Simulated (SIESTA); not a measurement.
GaAs:

```
As Ga
1.0
     3.99359    0.00000    0.00000
    -1.99680    3.45855    0.00000
     0.00000    0.00000    6.58611
As Ga
2 2
Direct
  0.66667 0.33333 0.87402
  0.33333 0.66667 0.37402
  0.66667 0.33333 0.49998
  0.33333 0.66667 0.99998
```

Measurements of this composition are mostly on another form, of space group No. 216.

Base run:

```yaml
Program: SIESTA 5.4.2
Functional: vdW-DF-cx
Potentials_or_basis: PseudoDojo 0.4 standard (PBE files)
Basis: DZP (energy shift 0.003 Ry; two zetas on semicore shells)
Grid_cutoff: 800 Ry
Energy_shift: 0.003 Ry
k_mesh: 8 × 8 × 4
Occupations: fermi-dirac, width 0.05 eV
Spin: no spin polarisation
```

Its results: band gap on the k mesh 0.45 eV, direct; pressure 1.8 GPa; largest force 0.051 eV/Å.

After a change of settings the same cell gave: band gap on the k mesh 0.34 eV, direct; pressure 6.5 GPa; largest force 0.055 eV/Å. Which change was it?
A. functional from vdW-DF-cx to PBEsol; potentials or basis from PseudoDojo 0.4 standard (PBE files) to PseudoDojo 0.4 standard (PBEsol files)
B. functional from vdW-DF-cx to LDA; potentials or basis from PseudoDojo 0.4 standard (PBE files) to PseudoDojo 0.4 standard (LDA files)
C. functional from vdW-DF-cx to BLYP

C.

Caveats: the potentials were made for another functional, which shifts forces and pressure; the basis of atomic orbitals isn't converged, which shifts pressures, moduli and gaps.

Wall time of the runs with 4 atoms in the input: LDA band structure, 96 s; PBEsol band structure, 1.8 min; BLYP band structure, 6.8 min; vdW-DF-cx band structure, 12 min. They ran on one thread of AMD EPYC 9R45 (Zen 5) or Intel Xeon at 2.5 GHz (Skylake/Cascade Lake). Launch command of the longest: `siesta GaAs.fdf > GaAs.out 2>&1`. This isn't a like-for-like benchmark. The hosts were shared with other jobs, which can slow a run.
